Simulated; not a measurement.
CdI₂ (started from an entry of an open crystallographic database), relaxed with r2SCAN+rVV10, was run under altered settings. All numbers are computed, without spin polarisation but where a row says otherwise.

```xyz
3
Lattice="4.2484 0.0000 0.0000 -2.1242 3.6792 0.0000 0.0000 0.0000 6.8844" Properties=species:S:1:pos:R:3 pbc="T T T"
Cd    0.0000    0.0000    0.0000
I     0.0000    2.4528    1.7181
I     2.1242    1.2264    5.1663
```

The base run's other keys:
```yaml
kpoints:
  mp_grid: { grid: [6, 6, 2] }
hamiltonian:
  xc: hse06
scf:
  occupations: { method: fixed }
  n_extra_bands: 4
```

It takes 15 iterations with 2093 plane waves at 420 eV and 14 k points, and leaves a mean stress of +0.80 GPa. The gap over this mesh is 3.346 eV. It ran on 4 threads of Arm Neoverse V2 (shared host).

Outcomes, with energy and stress as changes against the base:
```tsv
setting	outcome	ΔF (meV/atom)	Δ mean stress (GPa)	gap on the mesh (eV)	iterations	wall time
PBE hybrid, exx coeff 0.2, omega 0.5 1/Å	converged	–	+0.4	2.764	13	17 s
PBE hybrid, exx coeff 1.0, omega 0.5 1/Å	converged	–	-0.8	4.480	23	26 s
PBE hybrid, exx coeff 1.0, unscreened	converged	–	-2.0	9.569	21	24 s
scf.exx.q_mesh: [5, 5, 5]	refused	–	–	–	–	0.53 s
scf.convergence.dr2_threshold: 0.01	converged, warned	0.0	0.0	3.346	18	18 s
scf.occupations: gaussian 0.2	converged	0.0	0.0	3.346	15	18 s
```
A dash marks a value that wasn't obtained or can't be compared. Stress is positive in compression. The base took 19 s. The base's mesh is coarse for a hybrid, so its own values aren't converged.

- PBE hybrid, exx coeff 0.2, omega 0.5 1/Å. That is 20 % exact exchange, screened with ω = 0.5 1/Å, against HSE06's 25 % screened at 0.208 1/Å. The mean stress moves by +0.4 GPa and the gap on the mesh by -0.581 eV (to 2.764). Totals of different functionals aren't comparable.
- PBE hybrid, exx coeff 1.0, omega 0.5 1/Å. That is 100 % exact exchange, screened with ω = 0.5 1/Å, against HSE06's 25 % screened at 0.208 1/Å. The mean stress moves by -0.8 GPa and the gap on the mesh by +1.134 eV (to 4.480). Totals of different functionals aren't comparable.
- PBE hybrid, exx coeff 1.0, unscreened. That is 100 % exact exchange, at all ranges, against HSE06's 25 % screened at 0.208 1/Å. The mean stress moves by -2.0 GPa and the gap on the mesh by +6.223 eV (to 9.569). Totals of different functionals aren't comparable.
- scf.exx.q_mesh: [5, 5, 5]. The program doesn't start. Error: invalid value for `scf.exx.q_mesh`: must divide elementwise kpoints.mp_grid.grid
- scf.convergence.dr2_threshold: 0.01. It converges in 18 iterations against the base's 15. Even so loose a threshold leaves the results unchanged here, which can't be counted on. Warned: force scf threshold loose.

Within 1 meV an atom, 0.1 GPa and 0.005 eV of the base stay: scf.convergence.dr2_threshold: 0.01; scf.occupations: gaussian 0.2.

Spin-orbit coupling is left out, which matters wherever the heavy atoms make up the band edges.

The meshes of the hybrids are coarse, so their gaps aren't converged to the digits shown.
